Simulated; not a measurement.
# Varying the input for Co

All trials start from this input:

```yaml
crystal:
  lattice:
    - [2.4719999032, 0.0, 0.0]
    - [-1.2359999516, 2.1408147143, 0.0]
    - [0.0, 0.0, 4.02114408]
  atoms:
    - { symbol: Co, position: [0.33333333, 0.66666667, 0.25], spin: 3.0 }
    - { symbol: Co, position: [0.66666667, 0.33333333, 0.75], spin: 3.0 }
basis:
  ecutwfc: 420
kpoints:
  mp_grid: { grid: [6, 6, 4] }
hamiltonian:
  xc: pbe
scf:
  occupations: { method: gaussian, width: 0.1 }
  lower_state_search: "off"
output:
  forces: true
  stress: true
  eigenvalues: true
  populations: true
magnetization:
  spin_polarized: true
```

Command:

```bash
dft run input.yaml --threads 1 --pin off --max-ram 1331MiB --backend cpu --events-out ev --progress --plain --runs-dir out
```

The run converges in 10 SCF iterations on 21 irreducible k-points: pressure 4.20 GPa, no gap, cell moment 3.19 μB.

The inputs are trials, many of them unsound on purpose. Their numbers show the effect of the settings and aren't properties of the material. Each trial's input is given as a difference from the reference's; energies are extrapolated to zero smearing where there is one, and pressure is positive in compression.

Trial 1 (volume scaled):

```diff
 crystal:
   lattice:
-    - [2.4719999032, 0.0, 0.0]
-    - [-1.2359999516, 2.1408147143, 0.0]
-    - [0.0, 0.0, 4.02114408]
+    - [2.6486027149, 0.0, 0.0]
+    - [-1.3243013575, 2.2937572357, 0.0]
+    - [0.0, 0.0, 4.3084197187]
   atoms:
-    - { symbol: Co, position: [0.33333333, 0.66666667, 0.25], spin: 3.0 }
-    - { symbol: Co, position: [0.66666667, 0.33333333, 0.75], spin: 3.0 }
+    - { symbol: Co, position: [0.3333333333, 0.6666666667, 0.25], spin: 1.83 }
+    - { symbol: Co, position: [0.6666666667, 0.3333333333, 0.75], spin: 1.83 }
 basis:
-  ecutwfc: 420
+  ecutwfc: "16 Ha"
 kpoints:
-  mp_grid: { grid: [6, 6, 4] }
+  mp_grid: { grid: [3, 3, 1] }
 hamiltonian:
-  xc: pbe
+  xc: lda
 scf:
+  max_iter: 30
+  convergence: { dr2_threshold: "1e-6 eV" }
```

The run converges in 12 SCF iterations on 3 irreducible k-points: pressure -40.20 GPa, no gap, cell moment 3.77 μB. It warns that the SCF threshold is loose for the forces; that the SCF threshold is loose for the stress.

Trial 2:

```diff
 crystal:
   atoms:
-    - { symbol: Co, position: [0.33333333, 0.66666667, 0.25], spin: 3.0 }
-    - { symbol: Co, position: [0.66666667, 0.33333333, 0.75], spin: 3.0 }
+    - { symbol: Co, position: [0.3333333333, 0.6666666667, 0.25], spin: 1.83 }
+    - { symbol: Co, position: [0.6666666667, 0.3333333333, 0.75], spin: 1.83 }
 hamiltonian:
-  xc: pbe
+  xc: revpbe
+  dispersion: none
 scf:
+  mixing: { algorithm: msr1, ndim: 12 }
+  initial_density: { chi_scale: 0, normalization: atom }
+  max_iter: 58
```

The run converges in 14 SCF iterations on 21 irreducible k-points: pressure 8.63 GPa, no gap, cell moment 3.22 μB.

Trial 3 (volume scaled):

```diff
 crystal:
   lattice:
-    - [2.4719999032, 0.0, 0.0]
-    - [-1.2359999516, 2.1408147143, 0.0]
-    - [0.0, 0.0, 4.02114408]
+    - [2.5045299482, 0.0, 0.0]
+    - [-1.2522649741, 2.1689865596, 0.0]
+    - [0.0, 0.0, 4.0740599388]
   atoms:
-    - { symbol: Co, position: [0.33333333, 0.66666667, 0.25], spin: 3.0 }
-    - { symbol: Co, position: [0.66666667, 0.33333333, 0.75], spin: 3.0 }
+    - { symbol: Co, position: [0.3333333333, 0.6666666667, 0.25], spin: 1.83 }
+    - { symbol: Co, position: [0.6666666667, 0.3333333333, 0.75], spin: 1.83 }
 kpoints:
-  mp_grid: { grid: [6, 6, 4] }
+  mp_grid: { grid: [3, 3, 1] }
 hamiltonian:
-  xc: pbe
+  xc: rpbe
 scf:
-  lower_state_search: "off"
+  self_checks: high
+dielectric:
+  field_mesh: kpoints
```

The program refuses the input:

```text
Error: dielectric: with output.stress: true / relax.cell: / md.ensemble: npt_langevin / elastic: — a dielectric run assembles no stress — the request is not carried onto its reference SCF, so the run would end without the tensor the deck asked for; drop the stress request and compute the stress in a separate scf run of the same crystal
```

Next try, with these keys changed back:

```diff
-dielectric:
-  field_mesh: kpoints
```

The run converges in 9 SCF iterations on 3 irreducible k-points: pressure 1.25 GPa, no gap, cell moment 3.76 μB.

Trial 4:

```diff
 crystal:
   atoms:
-    - { symbol: Co, position: [0.33333333, 0.66666667, 0.25], spin: 3.0 }
-    - { symbol: Co, position: [0.66666667, 0.33333333, 0.75], spin: 3.0 }
+    - { symbol: Co, position: [0.3333333333, 0.6666666667, 0.25], spin: 1.83 }
+    - { symbol: Co, position: [0.6666666667, 0.3333333333, 0.75], spin: 1.83 }
 basis:
-  ecutwfc: 420
+  ecutwfc: "30 Ry"
 scf:
+  mixing: { algorithm: msr1, beta: 0.059 }
+  initial_density: { chi_scale: 0, normalization: atom }
+  convergence: { dr2_threshold: "1e-9 eV" }
+  max_iter: 57
```

The run converges in 20 SCF iterations on 21 irreducible k-points: energy 0.67 meV per atom above the reference, pressure 4.20 GPa, no gap, cell moment 3.19 μB. It warns that the cutoff lies under the recommended one, 420 eV for these potentials; that the SCF threshold is loose for the stress.

Trial 5 (volume scaled):

```diff
 crystal:
   lattice:
-    - [2.4719999032, 0.0, 0.0]
-    - [-1.2359999516, 2.1408147143, 0.0]
-    - [0.0, 0.0, 4.02114408]
+    - [2.2094347823, 0.0, 0.0]
+    - [-1.1047173912, 1.9134266495, 0.0]
+    - [0.0, 0.0, 3.5940355757]
   atoms:
-    - { symbol: Co, position: [0.33333333, 0.66666667, 0.25], spin: 3.0 }
-    - { symbol: Co, position: [0.66666667, 0.33333333, 0.75], spin: 3.0 }
+    - { symbol: Co, position: [0.3333333333, 0.6666666667, 0.25], spin: 1.83 }
+    - { symbol: Co, position: [0.6666666667, 0.3333333333, 0.75], spin: 1.83 }
 kpoints:
-  mp_grid: { grid: [6, 6, 4] }
+  mp_grid: { kspacing: 0.58 }
 scf:
-  occupations: { method: gaussian, width: 0.1 }
+  occupations: { method: tetrahedron_uncorrected }
+  n_extra_bands: 8
+  max_iter: 40
```

The run converges in 25 SCF iterations on 21 irreducible k-points: energy 1.33 eV per atom above the reference, pressure 164 GPa, no gap, cell moment 0.64 μB. It warns that the printed bands weren't solved further after the SCF.

Trial 6:

```diff
 crystal:
   atoms:
-    - { symbol: Co, position: [0.33333333, 0.66666667, 0.25], spin: 3.0 }
-    - { symbol: Co, position: [0.66666667, 0.33333333, 0.75], spin: 3.0 }
+    - { symbol: Co, position: [0.3333333333, 0.6666666667, 0.25], spin: 1.83 }
+    - { symbol: Co, position: [0.6666666667, 0.3333333333, 0.75], spin: 1.83 }
-basis:
-  ecutwfc: 420
+basis: {}
 hamiltonian:
-  xc: pbe
+  xc: pw92
 scf:
+  convergence: { dr2_threshold: "1e-8 eV" }
```

The run converges in 16 SCF iterations on 21 irreducible k-points: pressure -15.03 GPa, no gap, cell moment 3.08 μB. It warns that the SCF threshold is loose for the stress.

Trial 7:

```diff
 crystal:
   atoms:
-    - { symbol: Co, position: [0.33333333, 0.66666667, 0.25], spin: 3.0 }
-    - { symbol: Co, position: [0.66666667, 0.33333333, 0.75], spin: 3.0 }
+    - { symbol: Co, position: [0.3333333333, 0.6666666667, 0.25], spin: 1.83 }
+    - { symbol: Co, position: [0.6666666667, 0.3333333333, 0.75], spin: 1.83 }
 hamiltonian:
-  xc: pbe
+  xc: lda
 scf:
-  occupations: { method: gaussian, width: 0.1 }
+  occupations: { method: cold, width: 0.21 }
 output:
-  forces: true
+  forces: false
```

The run converges in 13 SCF iterations on 21 irreducible k-points: pressure -14.41 GPa, no gap, cell moment 3.17 μB. It warns that the state wasn't tested for a lower one.

Trial 8:

```diff
 crystal:
   atoms:
-    - { symbol: Co, position: [0.33333333, 0.66666667, 0.25], spin: 3.0 }
-    - { symbol: Co, position: [0.66666667, 0.33333333, 0.75], spin: 3.0 }
+    - { symbol: Co, position: [0.3333333333, 0.6666666667, 0.25], spin: 1.83 }
+    - { symbol: Co, position: [0.6666666667, 0.3333333333, 0.75], spin: 1.83 }
 basis:
-  ecutwfc: 420
+  ecutwfc: "14 Ha"
```

The run converges in 15 SCF iterations on 21 irreducible k-points: energy 6.14 meV per atom above the reference, pressure 4.13 GPa, no gap, cell moment 3.19 μB. It warns that the cutoff lies under the recommended one, 420 eV for these potentials.

Wall times with 2 atoms in the input, where recorded: RPBE single point, 3 s; revPBE single point, 6.4 s; LDA single point (3 runs), 2.2 to 9 s each; PBE single point (4 runs), 5.6 to 11 s each. They ran on one thread (processor not recorded). This isn't a like-for-like benchmark. The program was a development build.
